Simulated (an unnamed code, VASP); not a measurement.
# Ge32H (neutral bond-centred H (muonium) in Ge): VASP beside the unnamed code

Aim: how closely do two programs agree when they are given the same cell, functional and k mesh? Of the first pair: The structure shown is the start of the unnamed-code relaxation below; VASP solves that cell, so the two are compared at the walk's first step.

Calculated with the unnamed code; plane waves, with VASP 6.6.1 beside it; PBE.

## (1) Starting point

The cell holds 33 atoms: 32 Ge and 1 H. Cell: a = 9.989 Å, b = 9.989 Å, c = 9.989 Å, α = 109.5°, β = 109.5°, γ = 109.5°. It derives from Ge (Ge (Fd-3m)). Nearest the centre at fractional (0.370, 0.508, 0.478): H33 at 0.02 Å, Ge23 at 1.71 Å, Ge11 at 1.72 Å, Ge27 at 2.98 Å, Ge8 at 3.03 Å, Ge2 at 3.10 Å, Ge32 at 3.20 Å, Ge26 at 3.27 Å.

## (2) the unnamed code: relaxation, PBE

The unnamed code runs on its default PAW (the set named soft_2) files.

The two programs are compared at the cell with which this relaxation starts, whose forces are those of its first step.

input.yaml reads:

```yaml
crystal:
  lattice:
    - [-5.76733656, 5.76733656, 5.76733656]
    - [5.76733656, -5.76733656, 5.76733656]
    - [5.76733656, 5.76733656, -5.76733656]
  atoms:
    - { symbol: Ge, position: [0.002210482, 0.001120359, 0.501976805] }
    - { symbol: Ge, position: [0.000308506, 0.249747454, 0.248069805] }
    - { symbol: Ge, position: [-0.00057029, 0.498489236, 0.000873638] }
    - { symbol: Ge, position: [0.000238128, 0.750362396, 0.752179599] }
    - { symbol: Ge, position: [0.247800947, -0.001503466, 0.247966057] }
    - { symbol: Ge, position: [0.248321488, 0.25013033, 0.000621765] }
    - { symbol: Ge, position: [0.25107405, 0.500389159, 0.752282191] }
    - { symbol: Ge, position: [0.24970068, 0.751389971, 0.499006439] }
    - { symbol: Ge, position: [0.500490582, 0.001678629, 0.002145015] }
    - { symbol: Ge, position: [0.498624646, 0.247556787, 0.748637581] }
    - { symbol: Ge, position: [0.54643684, 0.501599668, 0.501866576], spin: 0.25 }
    - { symbol: Ge, position: [0.499940915, 0.749286222, 0.251637128] }
    - { symbol: Ge, position: [0.751447754, 0.001451009, 0.752429557] }
    - { symbol: Ge, position: [0.750538492, 0.24863924, 0.498520284] }
    - { symbol: Ge, position: [0.751903945, 0.500200454, 0.249657503] }
    - { symbol: Ge, position: [0.750309188, 0.748078764, -0.00087579] }
    - { symbol: Ge, position: [-0.000847272, -0.00240843, 0.248746588] }
    - { symbol: Ge, position: [-0.002236983, 0.248439283, -0.001972061] }
    - { symbol: Ge, position: [-0.001702912, 0.49771098, 0.748181178] }
    - { symbol: Ge, position: [0.000990343, 0.748570821, 0.499602643] }
    - { symbol: Ge, position: [0.252184217, 0.000953689, 0.001946519] }
    - { symbol: Ge, position: [0.249541868, 0.250953594, 0.748544858] }
    - { symbol: Ge, position: [0.207187796, 0.50046202, 0.502267721], spin: 0.25 }
    - { symbol: Ge, position: [0.248756461, 0.750104611, 0.248036492] }
    - { symbol: Ge, position: [0.499913825, -0.001134465, 0.747877064] }
    - { symbol: Ge, position: [0.501014699, 0.251702675, 0.499473276] }
    - { symbol: Ge, position: [0.500945758, 0.499502929, 0.248544575], spin: 0.25 }
    - { symbol: Ge, position: [0.499447184, 0.751638511, -0.000376575] }
    - { symbol: Ge, position: [0.747629235, -0.001003893, 0.499357051] }
    - { symbol: Ge, position: [0.752151742, 0.25025854, 0.251376219] }
    - { symbol: Ge, position: [0.751264354, 0.499973365, -0.001186497] }
    - { symbol: Ge, position: [0.749680978, 0.750636929, 0.748268343] }
    - { symbol: H, position: [0.369417118, 0.505338016, 0.47645873], spin: 0.25 }
basis:
  ecutwfc: 420
  xc_grid: 2
hamiltonian:
  xc: pbe
kpoints:
  mp_grid: { grid: [1, 1, 1], shift: [0.25, 0.25, 0.25] }
magnetization:
  spin_polarized: true
  initial_magnetization: 1
  spin_locking: { lock_magnetization: hard }
scf:
  occupations: { method: fermi_dirac, width: 0.01 }
  max_iter: 120
relax:
  f_tol: 0.02
  max_steps: 80
  escape_saddle: false
output:
  forces: true
```

The run is started by

```sh
$ dft run input.yaml --threads 8 --pin off --max-ram 14131MiB --backend cpu --events-out ev --progress --plain --runs-dir out
```

Numbers of over 12 decimals in the logs are rounded to 6 here.

Output:

```text
The last accepted step is kept in <dir> (removed where the run ends without a failure and the disk answers)
Engine: dft, aarch64-unknown-linux-gnu
Pseudopotentials: kind: paw
Pseudopotential: Ge, paw, valence charge 14, recommended cutoff 420 eV (normal), Ge.paw
Pseudopotential: H, paw, valence charge 1, recommended cutoff 420 eV (normal), H.paw
Functional definition: PBE
  parameter kappa = 0.804
  parameter beta = 0.066725
  exchange = pbe_x(kappa = kappa, mu = beta*pi^2/3)
  correlation = pbe_c(beta = beta)
Crystal: 33 atoms, lattice volume = 767.337 Å³
Basis set: ecut = 420 eV, 14915 PW (Γ), exchange–correlation on 144×144×144 points (8 copies of the dense FFT grid, shifted against one another)
Bands: 270, of which v1, the nominal top of the filled ones, is band 225 counted from 1 (224 counted from 0)
Symmetry: 1 space group operations
Space group: P1 (ITA 1), of the structure as read, at distance tolerance 9.2e-5 Å
Magnetic group: BNS 1.1 (UNI 1), of the structure as read, at distance tolerance 9.2e-5 Å
k-points: 1
Non-local potential: Ge, projectors of the file, l = 0: 2, l = 1: 2, l = 2: 3, l = 3: 1
Non-local potential: H, projectors of the file, l = 0: 2, l = 1: 1
PAW form: soft (Blöchl's): semilocal exchange-correlation on the pseudo side does not see the compensation charge
PAW one-centre angular grid: Ge, 590 points (default); XC on 64 Gauss nodes
PAW one-centre angular grid: H, 110 points (default); XC on 64 Gauss nodes
Initial density: superposition of atomic densities (chi_scale 0.1, normalization cell)
Starting moments: Σ|m| = 1 μB on 4 of 33 sites
Initial wavefunctions: pseudopotential atomic-orbital guess
Functional: x = pbe(κ = 0.804, μ = 0.219515), c = pbe(β = 0.066725)
iter 1 solved again at ethr=1.87e-3 eV; its pass at ethr=3.10e-3 eV (dr2=8.42e0 eV) is discarded
SCF iter   1: F=—  HF=-137451.105334 eV  |F-HF|=—  |Δ(HF+E_count)|=         —  Δρ=1.97e-2 (↑1.83e-2 ↓1.97e-2)  dr2=8.42e0  dr2_m=3.79e-1  M=1.000 μB ∫|m|=1.036 μB  β_m=0.30  ethr=1.87e-3  ⟨swp⟩=2.0  Hψ=2414  notcnv=0
preconditioner: auto → Resta (q_TF=auto, 2.495 Å⁻¹)  ε∞=2.6  [insulator: Δε(μ)=0.285 eV  Ē_g=22.202 eV  σ=0.010 eV  W_gap=1.00  n_scr=200 (ndim 8)  ℏωp=28.4 eV  f_vac=0.002  D(μ)=0.00/eV (n_scr^D=0)  ε∞_Penn≈2.6]
spin=Collinear: Resta preconditioning applied to the charge; magnetization (m = ρ↑ − ρ↓) channel mixes plain (no charge-response kernel on spin).
SCF iter   2: F=—  HF=-137450.691123 eV  |F-HF|=—  |Δ(HF+E_count)|=   4.14e-1  Δρ=1.47e-2 (↑1.36e-2 ↓1.47e-2)  dr2=4.85e0  dr2_m=1.92e-1  M=1.000 μB ∫|m|=1.046 μB  β_m=0.65  ethr=1.87e-3  ⟨swp⟩=1.5  Hψ=541  notcnv=0
SCF iter   3: F=—  HF=-137450.204893 eV  |F-HF|=—  |Δ(HF+E_count)|=   4.86e-1  Δρ=1.29e-3 (↑1.29e-3 ↓1.26e-3)  dr2=8.07e-2  dr2_m=9.57e-4  M=1.000 μB ∫|m|=1.109 μB  β_m=0.61  ethr=1.08e-3  ⟨swp⟩=4.0  Hψ=752  notcnv=0
SCF iter   4: F=—  HF=-137450.216909 eV  |F-HF|=—  |Δ(HF+E_count)|=   1.20e-2  Δρ=7.70e-4 (↑7.70e-4 ↓7.35e-4)  dr2=1.71e-2  dr2_m=5.99e-4  M=1.000 μB ∫|m|=1.117 μB  β_m=0.78  ethr=1.80e-5  ⟨swp⟩=3.5  Hψ=1122  notcnv=0  defer=38
SCF iter   5: F=—  HF=-137450.241573 eV  |F-HF|=—  |Δ(HF+E_count)|=   2.47e-2  Δρ=2.65e-4 (↑2.65e-4 ↓2.29e-4)  dr2=3.85e-3  dr2_m=2.56e-5  M=1.000 μB ∫|m|=1.121 μB  β_m=0.77  ethr=3.81e-6  ⟨swp⟩=3.5  Hψ=1005  notcnv=0  defer=79
SCF iter   6: F=—  HF=-137450.244194 eV  |F-HF|=—  |Δ(HF+E_count)|=   2.62e-3  Δρ=1.01e-4 (↑1.01e-4 ↓9.00e-5)  dr2=6.07e-4  dr2_m=2.50e-6  M=1.000 μB ∫|m|=1.123 μB  β_m=0.69  ethr=8.56e-7  ⟨swp⟩=2.0  Hψ=922  notcnv=0  defer=79
SCF iter   7: F=—  HF=-137450.244507 eV  |F-HF|=—  |Δ(HF+E_count)|=   3.12e-4  Δρ=2.67e-5 (↑2.67e-5 ↓2.61e-5)  dr2=1.83e-5  dr2_m=3.84e-7  M=1.000 μB ∫|m|=1.123 μB  β_m=0.72  ethr=1.35e-7  ⟨swp⟩=2.0  Hψ=910  notcnv=0  defer=79
SCF iter   8: F=—  HF=-137450.244578 eV  |F-HF|=—  |Δ(HF+E_count)|=   7.14e-5  Δρ=1.11e-5 (↑1.11e-5 ↓1.02e-5)  dr2=4.24e-6  dr2_m=6.56e-8  M=1.000 μB ∫|m|=1.123 μB  β_m=0.71  ethr=2.23e-9  ⟨swp⟩=3.0  Hψ=1394  notcnv=0
SCF iter   9: F=-137450.244590 eV  HF=-137450.244589 eV  |F-HF|=9.60e-7  |Δ(HF+E_count)|=   1.12e-5  Δρ=3.26e-6 (↑3.26e-6 ↓3.21e-6)  dr2=3.51e-7  dr2_m=4.08e-9  M=1.000 μB ∫|m|=1.123 μB  ethr=9.44e-10  ⟨swp⟩=3.0  Hψ=1148  notcnv=0
SCF 1 converged in 9 iterations: F = -137450.244590 eV  dr2 = 3.51e-7
  greatest PAW one-centre occupation: 0.998 electrons in one spin orbital (limit 2), on the Ge atom at site 10 (counted from 0), in its partial waves of l = 2
relax step   1: F+E_penalty+E_count = -137450.24459029 eV  Δ(F+E_penalty+E_count) = +0.000e0 eV  max|allowed force component| = 6.916e-1 eV/Å  Δτ_max = 0.0000 Å  (9 SCF iters, dr2 threshold 1.00e-5 eV, accepted)
Initial density: handed on by an earlier stage of this run
Starting moments: Σ|m| = 1 μB on 4 of 33 sites; this step starts from the density that it was given
Initial wavefunctions: those handed on with the density
[...]
SCF iter   3: F=—  HF=-137450.516556 eV  |F-HF|=—  |Δ(HF+E_count)|=   8.67e-5  Δρ=2.80e-5 (↑1.65e-5 ↓2.80e-5)  dr2=2.90e-5  dr2_m=1.14e-6  M=1.000 μB ∫|m|=1.123 μB  β_m=0.62  ethr=2.69e-7  ⟨swp⟩=2.0  Hψ=753  notcnv=0  defer=76
[...]
SCF converged after 7 iterations
Stability checked in part: among states of this total moment the steps that led to this state did not find it unstable. No probe was made; neither looks for a lower state of another moment (fixed_total_moment; see scf.lower_state_search)
Magnetization: 1.0000 μB (225.0000 up, 224.0000 down)
Absolute magnetization: 1.0969 μB (∫|ρ↑−ρ↓|, with the PAW one-centre terms)
Spin contamination: 0.0018 ħ² per cell (⟨S²⟩ above its minimum at these occupations)
Per-site moments (μB) at R_I (Å): [(0.014450, 1.018214), (0.00489494, 1.013015), (0.014424, 1.018040), (0.020108, 1.019819), (0.00535373, 1.026487), (0.00525702, 1.026379), (0.0049024, 1.013183), (0.00488978, 1.013110), (0.014452, 1.018046), (0.00528135, 1.026470), (0.022682, 0.704010), (0.00527749, 1.026293), (0.0053507, 1.026398), (0.020099, 1.020081), (0.020145, 1.019380), (0.00525883, 1.026430), (0.00523386, 1.02 [...]
Free energy (F): -137450.516261 eV
Harris-Foulkes:  -137450.516261 eV  (|F-HF|=4.51e-9)
Internal energy: -137450.516260 eV  (E = F + TS)
E sigma→0 (E₀):  -137450.516260 eV
Entropy (-TS):   -0.000000 eV (-0.000 meV/atom)
Fermi energy:    8.098773 (↑ 8.156818, ↓ 7.633014) eV
--- Per-component energies (eV) ---
  E_band       = -5030.153178
  E_kinetic    = 3573.839589
  E_local      = -80632.312925  (includes V_loc(G=0)·N_el)
  E_nonlocal   = 13395.175033
  E_hartree    = 35363.075441
  E_xc         = -2420.239502
  E_vxc        = -2069.852919  (∫ρ·V_xc dr)
  E_paw        = -64641.099159  (= ΣΔE_a)
  E_vpaw       = -10023.160443  (= ΣTr[D̂ρ^β])
  E_aug_tail   = 0.008118  (compensation charges beyond the density's cutoff)
  E_ewald      = -42088.962856
  E_smearing   = -0.000000  (= −TS)
  E_closure    = 0.000000  (closes the sum)
  Σ components = -137450.516261   (vs F -137450.516261, Δ=0.00e0)
--- Forces (eV/Å), atoms counted from 1 ---
  atom   1  Ge    -0.00050885     0.00010645    -0.00074696
  atom   2  Ge     0.00080836     0.00107756     0.00232279
  atom   3  Ge    -0.00132704    -0.00111805     0.00126623
  atom   4  Ge    -0.00321403     0.00051180     0.00556244
  atom   5  Ge     0.00262053    -0.00390283    -0.00087630
  atom   6  Ge    -0.00246137    -0.00110524     0.00018149
  atom   7  Ge     0.00281623    -0.00879539    -0.00564381
  atom   8  Ge    -0.00657407     0.00233381     0.00224566
  atom   9  Ge    -0.00088217     0.00018201     0.00178738
  atom  10  Ge     0.00287567    -0.00167504     0.00440914
  atom  11  Ge     0.00381876     0.00042906    -0.00018923
  atom  12  Ge     0.00191312    -0.00268342    -0.00053661
  atom  13  Ge     0.00098403    -0.00364738    -0.00205274
  atom  14  Ge    -0.00418203     0.00223911     0.00173663
  atom  15  Ge    -0.00049338     0.00249808    -0.00096066
  atom  16  Ge    -0.00397417    -0.00169945    -0.00019471
  atom  17  Ge     0.00114200     0.00083749     0.00054191
  atom  18  Ge    -0.00355619     0.00144969     0.00250946
  atom  19  Ge     0.00344413     0.00050955    -0.00512813
  atom  20  Ge     0.00067433     0.00078793    -0.00269880
  atom  21  Ge     0.00290638     0.00009060    -0.00345105
  atom  22  Ge     0.00047663    -0.00140135     0.00300424
  atom  23  Ge     0.00640627    -0.00345350    -0.00317687
  atom  24  Ge    -0.00120984     0.00330374     0.00227185
  atom  25  Ge     0.00122866     0.00207417    -0.00340494
  atom  26  Ge    -0.00544881     0.00157046     0.00903099
  atom  27  Ge     0.00585725    -0.00263612    -0.00554869
  atom  28  Ge    -0.00583569     0.00058372     0.00274197
  atom  29  Ge     0.00169885     0.00189268     0.00222151
  atom  30  Ge     0.00390824    -0.00085046    -0.00025449
  atom  31  Ge     0.00365495    -0.00050106    -0.00472923
  atom  32  Ge    -0.00617660    -0.00158887    -0.00178452
  atom  33  H     -0.00139021     0.01257750    -0.00045435
  max |Σ_I F_I| component: 2.74e-6 eV/Å
--- Relaxed structure (4 steps of the walk, 4 accepted, 0 SCFs on fresh bases) ---
  F+E_penalty+E_count = -137450.51626061 eV   max|allowed force component| = 1.258e-2 eV/Å
  atoms:
    - { symbol: Ge, position: [-0.00146125, 0.0003865, 0.499208] }
    - { symbol: Ge, position: [-0.010812, 0.243359, 0.242731] }
    - { symbol: Ge, position: [-0.00123088, 0.500007, -0.000732059] }
    - { symbol: Ge, position: [0.00458234, 0.751558, 0.750896] }
    - { symbol: Ge, position: [0.249936, -0.000622379, 0.247648] }
    - { symbol: Ge, position: [0.249860, 0.248580, -0.00108394] }
    - { symbol: Ge, position: [0.246391, 0.500010, 0.755644] }
    - { symbol: Ge, position: [0.245618, 0.756612, 0.499326] }
    - { symbol: Ge, position: [0.498283, -0.000292384, -0.00112971] }
    - { symbol: Ge, position: [0.501269, 0.250828, 0.750832] }
    - { symbol: Ge, position: [0.545862, 0.500030, 0.499028] }
    - { symbol: Ge, position: [0.501323, 0.751379, 0.250343] }
    - { symbol: Ge, position: [0.750547, 0.000559335, 0.748257] }
    - { symbol: Ge, position: [0.752868, 0.248474, 0.499278] }
    - { symbol: Ge, position: [0.753455, 0.499993, 0.247315] }
    - { symbol: Ge, position: [0.750325, 0.749114, -7.527798428240938e-5] }
    - { symbol: Ge, position: [-0.000345278, -0.000533668, 0.250184] }
    - { symbol: Ge, position: [-0.000516393, 0.251036, -0.00113475] }
    - { symbol: Ge, position: [-0.00282522, 0.499976, 0.750651] }
    - { symbol: Ge, position: [-0.00337765, 0.751795, 0.499284] }
    - { symbol: Ge, position: [0.251549, 0.000208134, -0.000645404] }
    - { symbol: Ge, position: [0.248550, 0.248420, 0.748413] }
    - { symbol: Ge, position: [0.204598, 0.500004, 0.499005] }
    - { symbol: Ge, position: [0.248473, 0.748947, 0.247829] }
    - { symbol: Ge, position: [0.500135, 0.000411982, 0.750615] }
    - { symbol: Ge, position: [0.503724, 0.243508, 0.499349] }
    - { symbol: Ge, position: [0.504492, 0.499954, 0.242501] }
    - { symbol: Ge, position: [0.500049, 0.751603, 2.384948808581422e-6] }
    - { symbol: Ge, position: [0.751235, -0.000164882, 0.499158] }
    - { symbol: Ge, position: [0.745015, 0.248250, 0.247538] }
    - { symbol: Ge, position: [0.751519, 0.500012, -0.00130451] }
    - { symbol: Ge, position: [0.760460, 0.756543, 0.755887] }
    - { symbol: H, position: [0.374565, 0.500371, 0.497325] }
```

The job ended after 33 s (8 threads of Arm Neoverse V2, shared host; peak memory 2.3 GiB).

## (3) VASP: single point, PBE, start cell, pair 1

The same cell, functional, mesh and smearing now go to VASP, with its own data sets.

Lines of VASP's logs that name or quote its potential files are left out.

INCAR reads:

```
SYSTEM = Ge32H
PREC = Accurate
ENCUT = 410
EDIFF = 1E-06
NELM = 200
ISMEAR = -1
SIGMA = 0.01
LREAL = Auto
ALGO = Normal
GGA = PE
NBANDS = 260
ISPIN = 2
MAGMOM = 0.01 0 0.01 0.02 0.01 0.01 0 0 0.01 0.01 0.02 0.01 0.01 0.02 0.02 0.01 0.01 0.01 0.02 0.02 0.01 0.01 0.02 0.01 0.01 0 0 0.01 0.01 0.02 0.01 0 0.01
LORBIT = 11
LWAVE = .FALSE.
LCHARG = .FALSE.
ISIF = 2
ISYM = 0
NUPDOWN = 1
LASPH = .TRUE.
GGA_COMPAT = .FALSE.
```

POSCAR reads:

```
Ge32H
1.0
   -5.7673365632      5.7673365632      5.7673365632
    5.7673365632     -5.7673365632      5.7673365632
    5.7673365632      5.7673365632     -5.7673365632
Ge H
32 1
Direct
    0.0022104658      0.0011203612      0.5019767736
    0.0003085480      0.2497474327      0.2480697952
    0.9994297194      0.4984892885      0.0008736268
    0.0002381515      0.7503623991      0.7521796157
    0.2478009536      0.9984965330      0.2479660211
    0.2483214711      0.2501302784      0.0006217775
    0.2510740416      0.5003892123      0.7522821761
    0.2497007040      0.7513899965      0.4990064250
    0.5004905589      0.0016786778      0.0021450109
    0.4986247063      0.2475568201      0.7486375995
    0.5464368978      0.5015996497      0.5018665840
    0.4999409118      0.7492861657      0.2516371264
    0.7514477354      0.0014510164      0.7524295578
    0.7505384769      0.2486392088      0.4985202387
    0.7519040119      0.5002004770      0.2496575298
    0.7503092550      0.7480787626      0.9991242058
    0.9991527285      0.9975916093      0.2487466241
    0.9977630055      0.2484392898      0.9980279459
    0.9982971342      0.4977110263      0.7481812363
    0.0009903185      0.7485708442      0.4996026274
    0.2521841727      0.0009536464      0.0019464791
    0.2495418785      0.2509536220      0.7485448357
    0.2071878391      0.5004620362      0.5022677224
    0.2487564206      0.7501045678      0.2480364176
    0.4999138629      0.9988655942      0.7478771098
    0.5010147177      0.2517026680      0.4994732782
    0.5009457084      0.4995029280      0.2485445377
    0.4994471830      0.7516384647      0.9996233964
    0.7476291617      0.9989960704      0.4993570201
    0.7521516999      0.2502585005      0.2513761741
    0.7512643752      0.4999733358      0.9988134904
    0.7496809754      0.7506369626      0.7482683649
    0.3694170570      0.5053379438      0.4764586685
```

KPOINTS reads:

```
Points of the shifted mesh
1
Reciprocal
 0.2500000000  0.2500000000  0.2500000000 1
```

PAW data sets: Ge_d and H (PBE family, release 64).

The run is started by

```sh
$ mpirun -np 4 vasp_std
```

Output:

```text
[banner, memory and clock lines left out]
running    4 mpi-ranks, on    1 nodes
[...]
LDA part: xc-table for (Slater+PW92), standard interpolation
 POSCAR, INCAR and KPOINTS ok, starting setup
[...]
entering main loop
       N       E                     dE             d eps       ncg     rms          rms(c)
DAV:   1     0.713639685349E+04    0.71364E+04   -0.15607E+05  1104   0.418E+03
DAV:   2     0.148871268249E+04   -0.56477E+04   -0.54870E+04  1040   0.997E+02
DAV:   3     0.872668648885E+02   -0.14014E+04   -0.13282E+04  1064   0.279E+02
DAV:   4    -0.128657376131E+03   -0.21592E+03   -0.20304E+03  1176   0.110E+02
[...]
DAV:  15    -0.142856530055E+03   -0.44774E-05   -0.21300E-05  1128   0.725E-02    0.359E-03
DAV:  16    -0.142856534231E+03   -0.41763E-05   -0.26445E-05  1376   0.188E-02    0.192E-03
DAV:  17    -0.142856534544E+03   -0.31263E-06   -0.40303E-06   928   0.145E-02
   1 F= -.14285653E+03 E0= -.14285653E+03  d E =-.434247E-07  mag=     1.0000
```

Parts of OUTCAR (step 3):

```text
  Total        4.2198580      3.9842563      4.1623049      0.3644861     -0.1059368      1.6112678
  in kB        8.8109460      8.3190163      8.6907767      0.7610368     -0.2211930      3.3642823
  external PRESSURE =       8.6069130 kB  Pullay stress =       0.0000000 kB

 POSITION                                       TOTAL-FORCE (eV/Angst)
 -----------------------------------------------------------------------------------
      2.88878      2.90136     -2.87586        -0.065164     -0.240342     -0.286034
      2.86930     -0.00790      0.01146        -0.226286     -0.229510     -0.546620
     -2.88405      2.89413      8.63396        -0.109765     -0.215277      0.173782
      8.66429      0.01185     -0.00911        -0.188090      0.021229      0.197375
      5.75962     -2.89941      5.75771         0.109696      0.066916      0.255493
      0.01402     -0.00685      2.87115        -0.219318      0.093141      0.057511
      5.77655      2.90078     -0.00472         0.458662      0.200252     -0.361267
      5.77135     -0.01547      2.89569         0.275232     -0.339245      0.171538
     -2.86445      2.88919      2.88381        -0.098913     -0.112159      0.173600
      2.86965      5.76564     -0.01417         0.138383      0.005503      0.306512
      2.63584      3.15303      3.14995        -0.054452     -0.582836     -0.050112
      2.88933      0.01322      5.75344        -0.043916     -0.122070      0.100379
      0.01403      8.66500      0.00271        -0.291551     -0.322543     -0.008300
     -0.01949      5.76976      2.88746         0.071180      0.004425     -0.073495
[...]
-----------------------------------------------------------------------------------
    total drift:                               -0.000104      0.000821     -0.000244

  FREE ENERGIE OF THE ION-ELECTRON SYSTEM (eV)
  ---------------------------------------------------
  free  energy   TOTEN  =      -142.8565345436 eV

  energy  without entropy=     -142.8565345002  energy(sigma->0) =     -142.85653452

 magnetization (x)
# of ion       s       p       d       tot
------------------------------------------
    1        0.011   0.005   0.001   0.017
    2        0.005  -0.003   0.003   0.006
    3        0.010   0.005   0.001   0.016
    4        0.019   0.002   0.001   0.023
    5        0.004   0.005   0.000   0.009
    6        0.004   0.005   0.000   0.009
    7        0.006  -0.003   0.003   0.006
    8        0.005  -0.003   0.003   0.005
    9        0.011   0.005   0.001   0.017
   10        0.003   0.005   0.000   0.008
   11        0.010   0.089   0.000   0.099
   12        0.004   0.005   0.000   0.009
   13        0.004   0.005   0.000   0.009
[...]
--------------------------------------------------
tot          0.268   0.271   0.031   0.570

[... 3 further parts left out ...]
[key lines of the parts left out:]
E-fermi :   4.0355
```

The run ends at a pressure of 0.86 GPa, with forces up to 0.96 eV/Å.

[end of part 1 of 2]

[Lines on the potential files, build, host, timing and source positions are cut from VASP's logs without a mark.]

[Logs are printed without paths, hosts, clocks, repeated set-up lines and the standing remarks that a program may print on its own settings, such as how far it seeks lower states.]

[Hosts, paths, dates, database ids (printed as entryN), source tags and the programs' standing remarks are cut or masked in the printed files.]

[VASP runs that did not converge can be left out without a line of their own.]
